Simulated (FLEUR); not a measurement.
# NiPt (P4/mmm) in FLEUR: single point with PBE

Aim: the single point of NiPt with PBE.

All numbers are computed with FLEUR MaX-R8.1 (later development tree); they aren't measurements. Logs are shortened: lines on timing, memory, paths and dates and some standing lists are left out, and cuts for length are marked.

### 1 Starting point

The structure is tetragonal, space group P4/mmm (No. 123). The conventional cell has a = 2.710 Å, b = 2.710 Å, c = 3.578 Å, α = 90.00°, β = 90.00°, γ = 90.00°. Pt (site symmetry 4/mmm) has 8 Ni at 2.62 Å and 4 Pt at 2.71 Å as nearest neighbours. Ni (site symmetry 4/mmm) is surrounded by 8 Pt at 2.62 Å and 4 Ni at 2.71 Å.

The cell comes from a database or a generator and needn't be the stable form of this composition.

### 2 Single point, PBE, collinear spin, ferromagnetic start

The input, inp.xml:

```xml
<?xml version="1.0" encoding="UTF-8" standalone="no"?>
<fleurInput fleurInputVersion="0.39">
   <comment>
      NiPt                                                                                                
   </comment>
   <calculationSetup>
      <cutoffs Kmax="5.05" Gmax="15.7" GmaxXC="15.7" numbands="0"/>
      <scfLoop itmax="60" minDistance="0.00001" maxIterBroyd="15" imix="Anderson" alpha="0.05" precondParam="0.0" spinf="2.0" sdNocoIR="T"/>
      <coreElectrons ctail="T" frcor="F" kcrel="0" coretail_lmax="0"/>
      <xcFunctional name="pbe" relativisticCorrections="F"/>
      <magnetism jspins="2"/>
      <soc l_soc="F" theta="0.0" phi="0.0" spav="F"/>
      <expertModes spex="0" secvar="F"/>
      <geometryOptimization l_f="T" forcealpha="1.0" forcemix="BFGS" epsdisp="0.0005" epsforce="0.0002"/>
      <ldaU l_linMix="F" mixParam="0.05" spinf="1.0"/>
   </calculationSetup>
   <cell>
      <bzIntegration valenceElectrons="36.0" mode="hist" fermiSmearingEnergy="0.00183747">
         <kPointListSelection listName="default-1"/>
         <!-- k-points included here -->
         <xi:include xmlns:xi="http://www.w3.org/2001/XInclude" href="kpts.xml"> </xi:include>
      </bzIntegration>
      <!-- symmetry operations included here -->
      <xi:include xmlns:xi="http://www.w3.org/2001/XInclude" href="sym.xml"> </xi:include>
      <bulkLattice scale="1.0">
         <bravaisMatrix>
            <row-1>    5.1210440250039140     0.0000000000000000     0.0000000000000000</row-1>
            <row-2>    0.0000000000000000     5.1210440250039140     0.0000000000000000</row-2>
            <row-3>    0.0000000000000000     0.0000000000000000     6.7620447861786719</row-3>
         </bravaisMatrix>
      </bulkLattice>
   </cell>
   <atomSpecies>
      <species name="Platinum (Pt)" element="Pt" atomicNumber="78">
         <mtSphere radius="2.3" gridPoints="783" logIncrement="0.017"/>
         <atomicCutoffs lmax="9" lnonsphr="9"/>
         <electronConfig flipSpins="F">
            <coreConfig>(1s1/2) (2s1/2) (2p1/2) (2p3/2) (3s1/2) (3p1/2) (3p3/2) (4s1/2) (3d3/2) (3d5/2) (4p1/2) (4p3/2) (4d3/2) (4d5/2) (4f5/2) (4f7/2)</coreConfig>
            <valenceConfig>(5s1/2) (5p1/2) (5p3/2) (6s1/2) (5d3/2) (5d5/2)</valenceConfig>
            <stateOccupation state="(6s1/2)" spinUp="0.500000" spinDown="0.500000"/>
            <stateOccupation state="(5d3/2)" spinUp="1.800000" spinDown="1.800000"/>
            <stateOccupation state="(5d5/2)" spinUp="2.700000" spinDown="2.700000"/>
         </electronConfig>
         <energyParameters s="6" p="6" d="5" f="5"/>
         <lo type="SCLO" l="0" n="5" eDeriv="0"/>
         <lo type="SCLO" l="1" n="5" eDeriv="0"/>
         <lo type="SCLO" l="1" n="5" eDeriv="1"/>
         <lo type="SCLO" l="2" n="5" eDeriv="2"/>
         <lo type="SCLO" l="3" n="5" eDeriv="2"/>
      </species>
      <species name="Nickel (Ni2.500" element="Ni" atomicNumber="28">
         <mtSphere radius="1.94" gridPoints="661" logIncrement="0.018"/>
         <atomicCutoffs lmax="8" lnonsphr="8"/>
         <electronConfig flipSpins="F">
            <coreConfig>(1s1/2) (2s1/2) (2p1/2) (2p3/2)</coreConfig>
            <valenceConfig>(3s1/2) (3p1/2) (3p3/2) (4s1/2) (3d3/2) (3d5/2)</valenceConfig>
            <stateOccupation state="(3d3/2)" spinUp="2.0" spinDown="1.2"/>
            <stateOccupation state="(3d5/2)" spinUp="3.0" spinDown="1.8"/>
         </electronConfig>
         <energyParameters s="4" p="4" d="3" f="4"/>
         <lo type="SCLO" l="0" n="3" eDeriv="0"/>
         <lo type="SCLO" l="1" n="3" eDeriv="0"/>
         <lo type="SCLO" l="1" n="3" eDeriv="1"/>
         <lo type="SCLO" l="2" n="3" eDeriv="2"/>
         <lo type="SCLO" l="3" n="4" eDeriv="2"/>
      </species>
   </atomSpecies>
   <atomGroups>
      <atomGroup species="Platinum (Pt)">
         <relPos label="                   1">.0000000000 .0000000000 .0000000000</relPos>
         <force calculate="T" relaxXYZ="TTT"/>
      </atomGroup>
      <atomGroup species="Nickel (Ni2.500">
         <relPos label="                   2">1.000/2.000 1.000/2.000 1.000/2.000</relPos>
         <force calculate="T" relaxXYZ="TTT"/>
      </atomGroup>
   </atomGroups>
   <output dos="F" band="F" slice="F">
      <checks vchk="F" cdinf="F"/>
      <bandDOS minEnergy="-.5*Htr" maxEnergy="0.5*Htr" sigma="0.015" storeEVData="T"/>
      <vacuumDOS vacdos="F" integ="F" star="F" nstars="0" locx1="0.0" locy1="0.0" locx2="0.0" locy2="0.0" nstm="0" tworkf="0.0"/>
      <unfoldingBand unfoldBand="F" supercellX="1" supercellY="1" supercellZ="1"/>
      <plotting iplot="0" polar="F">
         <plot TwoD="T" vec1="  1.0  0.0  0.0" vec2="  0.0  1.0  0.0" vec3="  0.0  0.0  1.0" zero="  0.0  0.0  0.0" file="plot"/>
      </plotting>
      <chargeDensitySlicing numkpt="0" minEigenval="0.0" maxEigenval="0.0" nnne="0" pallst="F"/>
      <specialOutput eonly="F"/>
      <moessbauerParams electricFieldGradient="T" isomerShift="T" coreHyperfine="T" valenceHyperfine="T"/>
      <magneticCircularDichroism mcd="F" energyLo="-10.0" energyUp="0.0"/>
   </output>
  <!-- We include the file relax.xml here to enable relaxations (see documentation) -->
  <xi:include xmlns:xi="http://www.w3.org/2001/XInclude" href="relax.xml"> <xi:fallback/> </xi:include>
</fleurInput>
```

The input, crystal.txt:

```
NiPt
&input cartesian=F /
2.7099397941  0.0000000000  0.0000000000
0.0000000000  2.7099397941  0.0000000000
0.0000000000  0.0000000000  3.5783200000
1.8897261246
1.0 1.0 1.0

2
78 0.0000000000  0.0000000000  0.0000000000
28 0.5000000000  0.5000000000  0.5000000000 : 2.500

&kpt div1=10 div2=10 div3=8 gamma=T /
```

Potentials or basis: all-electron, FLAPW.

The run is started by

```bash
inpgen -f crystal.txt -profile fastHighL
# inp.xml edited to the form shown
fleur_MPI
```

Standard output:

```text
Welcome to FLEUR        (www.flapw.de)
      MaX-Release 8.1          (www.max-centre.eu)

 ========== k-point set info ==========
 Selected k-point list: default-1
 k-point list type: mesh
 10 x 10 x 8
 Number of k points: 105

 ------------Calculation Setup---------------------------
 Number of MPI-tasks      :            1
 Number of PE/node        :            1
 Number of OMP-threads    :            1
 Most efficient MPI parallelization for:
           1           3           5           7          15          21          35         105
 Additional eigenvalue parallelization possible
 Number of basis functions:          470
 Approximate size of matrices (H+S) per k-point:         0.003 GB
 --------------------------------------------------------
 Iteration:     1   Distance:      43.40841117 me/bohr^3
 Iteration:     2   Distance:      33.00821261 me/bohr^3
 Iteration:     3   Distance:      16.75524313 me/bohr^3
 Iteration:     4   Distance:      23.08788756 me/bohr^3
 Iteration:     5   Distance:      15.35480010 me/bohr^3
 Iteration:     6   Distance:      14.81725602 me/bohr^3
 Iteration:     7   Distance:       8.48579018 me/bohr^3
 Iteration:     8   Distance:       5.83261176 me/bohr^3
 Iteration:     9   Distance:       5.50914736 me/bohr^3
 Iteration:    10   Distance:       3.01221511 me/bohr^3
[... 13 lines left out ...]
 Iteration:    24   Distance:       0.00109043 me/bohr^3
 Iteration:    25   Distance:       0.00116822 me/bohr^3
 Iteration:    26   Distance:       0.00023171 me/bohr^3
 Iteration:    27   Distance:       0.00014240 me/bohr^3
 Iteration:    28   Distance:       0.00012026 me/bohr^3
 Iteration:    29   Distance:       0.00005599 me/bohr^3
 Iteration:    30   Distance:       0.00005508 me/bohr^3
 Iteration:    31   Distance:       0.00003896 me/bohr^3
 Iteration:    32   Distance:       0.00001181 me/bohr^3
 Iteration:    33   Distance:       0.00000688 me/bohr^3

 ********************************************************************
 Run finished successfully
 Stop message:
   Structural relaxation: Done
 ********************************************************************
```

It took 15 min on 1 thread of Arm Neoverse V2, shared host; peak memory 0.09 GiB.

What came out:

```yaml
Free_energy: -543345.3240 eV
Band_gap_on_the_k_mesh: none (metal or under the smearing width)
Net_moment: 1.11 μB per cell
Site_moments: Pt +0.37; Ni +0.78 μB
Valence_electrons_inside_the_program's_atomic_spheres: Pt 15.81; Ni 16.14 (radii Pt 2.3, Ni 1.94 bohr)
```

Core levels (eV from the Fermi level):
```
atom                                                                                                                                                                                                                                     levels
1 Pt  1s1/2 -78312.5, 2s1/2 -13744.3, 2p1/2 -13170.9, 2p3/2 -11441.7, 3s1/2 -3225.9, 3p1/2 -2969.1, 3p3/2 -2588.9, 4s1/2 -691.0, 3d3/2 -2162.1, 3d5/2 -2080.1, 4p1/2 -582.0, 4p3/2 -491.5, 4d3/2 -313.3, 4d5/2 -296.5, 4f5/2 -69.0, 4f7/2 -65.5
2 Ni                                                                                                                                                                                    1s1/2 -8202.4, 2s1/2 -973.7, 2p1/2 -848.3, 2p3/2 -830.8
```

The run has no spin-orbit coupling, so splittings on Pt are missing.
